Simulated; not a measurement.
**GaAs: Si on a Ga site**

Aim: make a Si on a Ga site in a supercell of 32 atoms of GaAs, relax it, and find its formation energy, moment and surroundings.

Method: DFT PBE, scalar-relativistic, plane waves, PAW.

2 further runs of the same task are left out: 2 set aside as unsound or not needed.

## (1) The system as given

It takes space group F-43m (No. 216, cubic). Conventional cell: a = 5.745 Å, b = 5.745 Å, c = 5.745 Å, α = 90.00°, β = 90.00°, γ = 90.00°. Around Ga (site symmetry -43m) lie 4 As at 2.49 Å. As (site symmetry -43m) has 4 Ga at 2.49 Å as nearest neighbours.

Structure file:

```xyz
2
Lattice="0.0000 2.8727 2.8727 2.8727 0.0000 2.8727 2.8727 2.8727 0.0000" Properties=species:S:1:pos:R:3 pbc="T T T"
Ga    0.0000    0.0000    0.0000
As    1.4363    1.4363    1.4363
```

This cell was relaxed beforehand with the same method: volume 23.71 Å³/atom, gap on the mesh 0.16 eV.

The perfect supercell (rows 1 1 -3; -3 1 1; 1 1 1 in vectors of this cell) was computed beforehand with the same settings: E(σ→0) = -138237.7406 eV for 32 atoms, gap 1.90 eV on its own mesh.

## (2) Setting up the defect

The atom at (0.250, 0.500, 0.250) of the supercell is replaced. The other atoms start on their ideal sites. Its neighbours are 4 As at 2.49 Å.

## (3) Relaxing the defect

input.yaml

```yaml
crystal:
  lattice:
    - [-5.7453846526, -5.7453846526, 5.7453846526]
    - [5.7453846526, -5.7453846526, -5.7453846526]
    - [5.7453846526, 5.7453846526, 5.7453846526]
  atoms:
    - { symbol: Si, position: [0.25, 0.5, 0.25], spin: 0.2 }
    - { symbol: Ga, position: [0.0, 0.5, 0.5] }
    - { symbol: Ga, position: [0.5, 0.25, 0.25] }
    - { symbol: Ga, position: [0.25, 0.25, 0.5] }
    - { symbol: Ga, position: [0.0, 0.25, 0.75] }
    - { symbol: Ga, position: [0.75, 0.5, 0.75] }
    - { symbol: Ga, position: [0.5, 0.5, 0.0] }
    - { symbol: Ga, position: [0.0, 0.75, 0.25] }
    - { symbol: Ga, position: [0.75, 0.0, 0.25] }
    - { symbol: Ga, position: [0.5, 0.0, 0.5] }
    - { symbol: Ga, position: [0.25, 0.0, 0.75] }
    - { symbol: Ga, position: [0.0, 0.0, 0.0] }
    - { symbol: Ga, position: [0.75, 0.25, 0.0] }
    - { symbol: Ga, position: [0.75, 0.75, 0.5] }
    - { symbol: Ga, position: [0.5, 0.75, 0.75] }
    - { symbol: Ga, position: [0.25, 0.75, 0.0] }
    - { symbol: As, position: [0.25, 0.75, 0.25], spin: 0.2 }
    - { symbol: As, position: [0.0, 0.75, 0.5] }
    - { symbol: As, position: [0.5, 0.5, 0.25], spin: 0.2 }
    - { symbol: As, position: [0.25, 0.5, 0.5], spin: 0.2 }
    - { symbol: As, position: [0.0, 0.5, 0.75] }
    - { symbol: As, position: [0.75, 0.75, 0.75] }
    - { symbol: As, position: [0.5, 0.75, 0.0] }
    - { symbol: As, position: [0.0, 0.0, 0.25] }
    - { symbol: As, position: [0.75, 0.25, 0.25] }
    - { symbol: As, position: [0.5, 0.25, 0.5] }
    - { symbol: As, position: [0.25, 0.25, 0.75] }
    - { symbol: As, position: [0.0, 0.25, 0.0], spin: 0.2 }
    - { symbol: As, position: [0.75, 0.5, 0.0] }
    - { symbol: As, position: [0.75, 0.0, 0.5] }
    - { symbol: As, position: [0.5, 0.0, 0.75] }
    - { symbol: As, position: [0.25, 0.0, 0.0] }
  host:
    lattice:
      - [0.0, 2.8726923263, 2.8726923263]
      - [2.8726923263, 0.0, 2.8726923263]
      - [2.8726923263, 2.8726923263, 0.0]
    atoms:
      - { symbol: Ga, position: [0.0, 0.0, 0.0] }
      - { symbol: As, position: [0.25, 0.25, 0.25] }
basis:
  ecutwfc: 420
  xc_grid: 2
kpoints:
  mp_grid: { grid: [2, 2, 2], shift: [0.5, 0.5, 0.5] }
hamiltonian:
  xc: pbe
scf:
  occupations: { method: gaussian, width: 0.02 }
output:
  forces: true
  stress: false
  eigenvalues: true
  populations: true
  charged_corrections: { defect_position: [0.25, 0.5, 0.25] }
  write_density: true
  write_potential: true
  elf: true
  volumetric_format: npy
magnetization:
  spin_polarized: true
relax:
  adjacent_minimum: "off"
  f_tol: 0.025
  max_steps: 60
```

Command:

```bash
$ dft run input.yaml --threads 8 --pin off --max-ram 22528MiB --backend cpu --events-out ev --progress --plain --runs-dir out
```

Output (excerpt; [...] marks lines left out):

```text
Warning: RAYON_NUM_THREADS=8 ignored (pool sized by the plan → 8); use --threads N
[...]
Pseudopotentials: kind: paw
Pseudopotential: Si, paw, valence charge 4, recommended cutoff 420 eV (normal), Si.paw
Pseudopotential: Ga, paw, valence charge 13, recommended cutoff 420 eV (normal), Ga.paw
Pseudopotential: As, paw, valence charge 15, recommended cutoff 420 eV (normal), As.paw
Functional definition: PBE
[...]
Crystal: 32 atoms, lattice volume = 758.608 Å³
Basis set: ecut = 420 eV, 14771 PW (Γ), exchange–correlation on 144×144×144 points (8 copies of the dense FFT grid, shifted against one another)
Bands: 264, of which v1, the nominal top of the filled ones, is band 220 counted from 1 (219 counted from 0)
Symmetry: 24 space group operations
Space group: I-43m (ITA 217), of the structure as read, at distance tolerance 9.1e-5 Å
Magnetic group: BNS 217.78 (UNI 1580), of the structure as read, at distance tolerance 9.1e-5 Å
k-points: 2 of 8 (time reversal used)
[...]
Starting moments: Σ|m| = 1 μB on 5 of 32 sites
[...]
SCF iter   1: F=—  HF=-135090.959101 eV  |F-HF|=—  |Δ(HF+E_count)|=         —  Δρ=1.80e-2 (↑1.78e-2 ↓1.80e-2)  dr2=9.81e0  dr2_m=2.02e-1  M=0.284 μB ∫|m|=0.303 μB  β_m=0.30  ethr=2.24e-3  ⟨swp⟩=1.0  Hψ=5332  notcnv=0
[...]
spin=Collinear: Kerker preconditioning applied to the charge; magnetization (m = ρ↑ − ρ↓) channel mixes plain (no charge-response kernel on spin).
[...]
spin-set hold released at iteration 7 (site moments contracting): the magnetisation degrees of freedom join the quasi-Newton model from the next iteration; the mixer history was flushed
[...]
spin=Collinear: Resta preconditioning applied to the charge; magnetization (m = ρ↑ − ρ↓) channel mixes plain (no charge-response kernel on spin).
[...]
WARN: the starting moments were not kept: the SCF closed with an absolute magnetisation of 7.6e-3 μB, where they sum to 1 μB in size (5 sites). That is at most 0.1 of that sum. Measured as dr2_m measures the in/out step, that magnetisation stands 3.7e-7 eV from none, at or under the [...]
relax step   1: F+E_penalty+E_count = -135088.98812041 eV  Δ(F+E_penalty+E_count) = +0.000e0 eV  max|allowed force component| = 2.736e-1 eV/Å  Δτ_max = 0.0000 Å  (15 SCF iters, dr2 threshold 1.56e-5 eV, accepted)
[...]
Starting moments: Σ|m| = 1 μB on 5 of 32 sites; this step starts from the density that it was given
[...]
spin=Collinear: Resta preconditioning applied to the charge; magnetization (m = ρ↑ − ρ↓) channel mixes plain (no charge-response kernel on spin).
[...]
SCF iter   6: F=-135089.055375 eV  HF=-135089.055375 eV  |F-HF|=1.97e-7  |Δ(HF+E_count)|=   5.77e-7  Δρ=3.75e-6 (↑3.75e-6 ↓3.61e-6)  dr2=3.44e-7  dr2_m=1.88e-8  M=0.004 μB ∫|m|=0.005 μB  ethr=5.97e-10  ⟨swp⟩=6.8  Hψ=6691  notcnv=0
[...]
```

## (4) More of the same log: Si on a Ga site (a), charge +0, atoms relaxed at the host's cell

Output, continued (excerpt; [...] marks lines left out):

```text
[...]
relax step   2: F+E_penalty+E_count = -135089.05537483 eV  Δ(F+E_penalty+E_count) = -6.725e-2 eV  max|allowed force component| = 4.808e-2 eV/Å  Δτ_max = 0.0458 Å  (6 SCF iters, dr2 threshold 4.68e-6 eV, accepted)
[...]
relax step   3: F+E_penalty+E_count = -135089.05864457 eV  Δ(F+E_penalty+E_count) = -3.270e-3 eV  max|allowed force component| = 6.809e-3 eV/Å  Δτ_max = 0.0097 Å  (10 SCF iters, accepted)
SCF converged after 10 iterations
Magnetization: 0.0011 μB (219.5005 up, 219.4995 down)
Absolute magnetization: 0.0011 μB (∫|ρ↑−ρ↓|, with the PAW one-centre terms)
Spin contamination: 0.0000 ħ² per cell (⟨S²⟩ above its minimum at these occupations)
[...]
Free energy (F): -135089.058645 eV
[...]
E sigma→0 (E₀):  -135089.054788 eV
Entropy (-TS):   -0.007713 eV (-0.241 meV/atom)
Fermi energy:    8.699619 eV
[...]
--- Forces (eV/Å), atoms counted from 1 ---
  atom   1  Si    -0.00000000     0.00000000     0.00000000
  atom   2  Ga    -0.00192800    -0.00192800     0.00128324
  atom   3  Ga     0.00192800    -0.00128324    -0.00192800
  atom   4  Ga     0.00128324    -0.00192800    -0.00192800
  atom   5  Ga     0.00192800     0.00128324     0.00192800
  atom   6  Ga     0.00000000     0.00000000     0.00000000
  atom   7  Ga     0.00192800     0.00192800     0.00128324
  atom   8  Ga    -0.00192800    -0.00128324     0.00192800
[...]
--- Band table (eV) ---
[...]
```

## (5) More of the same log: Si on a Ga site (a), charge +0, atoms relaxed at the host's cell

The log, continued (excerpt; [...] marks lines left out):

```text
[...]
--- Relaxed structure (3 steps of the walk, 3 accepted, 0 SCFs on fresh bases) ---
  F+E_penalty+E_count = -135089.05864457 eV   max|allowed force component| = 6.809e-3 eV/Å
  atoms:
    - { symbol: Si, position: [0.24999999999999994, 0.49999999999999994, 0.25] }
    - { symbol: Ga, position: [-0.0018304694175796516, 0.5, 0.49747573632732883] }
    - { symbol: Ga, position: [0.4974757363273288, 0.2481695305824203, 0.25] }
    - { symbol: Ga, position: [0.25, 0.24816953058242033, 0.49747573632732883] }
    - { symbol: Ga, position: [0.0025242636726711676, 0.2525242636726712, 0.7506937942550915] }
    - { symbol: Ga, position: [0.7499999999999999, 0.5, 0.7499999999999999] }
    - { symbol: Ga, position: [0.49747573632732883, 0.5, -0.0018304694175796511] }
    - { symbol: Ga, position: [-0.0018304694175796665, 0.7474757363273288, 0.25] }
[...]
    - { symbol: As, position: [0.748767620709507, 0.25017861473699543, 0.25] }
    - { symbol: As, position: [0.49982138526300446, 0.24858900597251155, 0.49982138526300446] }
    - { symbol: As, position: [0.25, 0.25017861473699543, 0.748767620709507] }
    - { symbol: As, position: [0.0055835497964433906, 0.2555835497964434, 0.0055835497964433906] }
    - { symbol: As, position: [0.748767620709507, 0.5, 0.0001786147369954305] }
    - { symbol: As, position: [0.7512323792904929, 0.0012323792904929826, 0.5014109940274883] }
    - { symbol: As, position: [0.5014109940274883, 0.0012323792904929826, 0.7512323792904929] }
    - { symbol: As, position: [0.25, -0.0012323792904929687, 0.0001786147369954305] }
--- Löwdin populations: 32 sites ---
  site symbol       q [e]    m [muB]
     0     Si      3.7136     0.0001
     1     Ga     12.9595     0.0000
     2     Ga     12.9595     0.0000
     3     Ga     12.9595     0.0000
     4     Ga     12.9595     0.0000
     5     Ga     12.9551     0.0001
     6     Ga     12.9595     0.0000
     7     Ga     12.9595     0.0000
```

## (6) The log goes on: Si on a Ga site (a), charge +0, atoms relaxed at the host's cell

Output, continued:

```text
     8     Ga     12.9551     0.0001
     9     Ga     12.9595     0.0000
    10     Ga     12.9551     0.0001
    11     Ga     12.9595     0.0000
    12     Ga     12.9595     0.0000
    13     Ga     12.9595     0.0000
    14     Ga     12.9595     0.0000
    15     Ga     12.9595     0.0000
    16     As     15.0176     0.0000
    17     As     15.0124     0.0000
    18     As     15.0176     0.0000
    19     As     15.0176     0.0000
    20     As     15.0124     0.0000
    21     As     15.0124     0.0000
    22     As     15.0124     0.0000
    23     As     15.0124     0.0000
    24     As     15.0124     0.0000
    25     As     15.0124     0.0000
    26     As     15.0124     0.0000
    27     As     15.0176     0.0000
    28     As     15.0124     0.0000
    29     As     15.0124     0.0000
    30     As     15.0124     0.0000
    31     As     15.0124     0.0000
  spilling = 0.001568 (of n_electrons = 439.000000)
```

Run time: 88 s. Hardware: 8 threads of Intel Xeon Platinum 8488C (Sapphire Rapids), shared host; peak memory 4 GiB.

Step by step:

```
step  energy from step 1 (eV/cell)  largest force component (eV/Å)
   1                        0.0000                          0.2736
   2                       -0.0673                          0.0481
   3                       -0.0705                          0.0068
```

Step 1 is the start.

The largest move, 0.06 Å, is shared by several atoms, As19 among them.

The maps below use the cell's axes, with the origin moved to put the defect at the centre.

Density in a lattice plane of the grid's cell (edges 9.95 and 9.95 Å, at 0.500 of the third edge), which holds Si and Ga and As.

Ten even steps from ' ' (0.01 e/Å³) to '@' (39.00 e/Å³):
```
--        ..--..                                
                                                
                                                
                                                
          ..%%==        **==                    
          ..--        ..==..                    
                                                
                                                
                                                
                                  ..##--        
                                  ..--          
                                                
                                                
                                                
**==                              ..%%==      ..
--                                ..::        ..
                                                
                                                
                                                
@@++      ..**==                                
```
Columns run along the first of these edges and rows up along the second, over one cell in 24 and 20 even steps from the bottom left corner. Atoms in the plane (fractional): Si at (0.51, 0.49), Ga at (0.26, 0.74), Ga at (0.01, 0.99), Ga at (0.76, 0.24), As at (0.75, 0.49), As at (0.51, 0.73), As at (0.26, 0.99), As at (0.01, 0.24).

ELF in the same plane.

Ten even steps from '0' (0.01) to '9' (0.88):
```
013774257510000000001221
324777887310123210001322
212467653334566630000222
000233212477657740000000
000221102685226630000000
001221013884146510000000
001222224776787311234310
001222222468997445677630
000000000268867876557630
000000000353549973226520
000000001464359874356410
234310001466566677886211
667630000234322467643345
556640000000000233112487
226630000000000221102684
257510000000001221013874
887311233310001222224677
643335667630000222212467
112477556640000000000233
202685226630000000000221
```
Columns run along the first of these edges and rows up along the second, over one cell in 24 and 20 even steps from the bottom left corner. Atoms in the plane (fractional): Si at (0.51, 0.49), Ga at (0.26, 0.74), Ga at (0.01, 0.99), Ga at (0.76, 0.24), As at (0.75, 0.49), As at (0.51, 0.73), As at (0.26, 0.99), As at (0.01, 0.24).

Both are smooth fields of the valence electrons: close to the nuclei they are not physical.

The highest ELF values outside the cores: 0.90 on the Si–As line, 0.9 Å from Si; 0.79 on the As–Ga line, 1.1 Å from As.

## (7) Formation energy and levels

| charge | E(defect cell) - E(host) (eV) | formation energy (eV) | moment over the host's (μB) | largest move (Å) | neighbours |
| --- | --- | --- | --- | --- | --- |
| 0 | 3148.686 | 1.48 | 0.00 | 0.06 | 4 As at 2.43 Å |

Atoms are taken from and returned to the elements' standard states: Ga -3783.020 eV, Si -635.809 eV an atom at this level.

## (8) Summary of results

```
                                                  quantity           value
                                 formation energy, neutral         1.48 eV
                                           moment, neutral         0.00 μB
nearest atoms after relaxation, one image of each, neutral  4 As at 2.43 Å
```

Forming the neutral defect takes 1.48 eV with the elements as reservoirs. The neutral defect adds no moment in this cell, where a carrier can spread over band states. A cell of 32 sites leaves finite-size errors of tenths of an eV, or more where the defect fills or empties host bands. A distortion of lower symmetry was not tried. Where the defect's electrons or holes spill into a band, band filling in so small a cell adds more. Starting moments were lost in some runs.
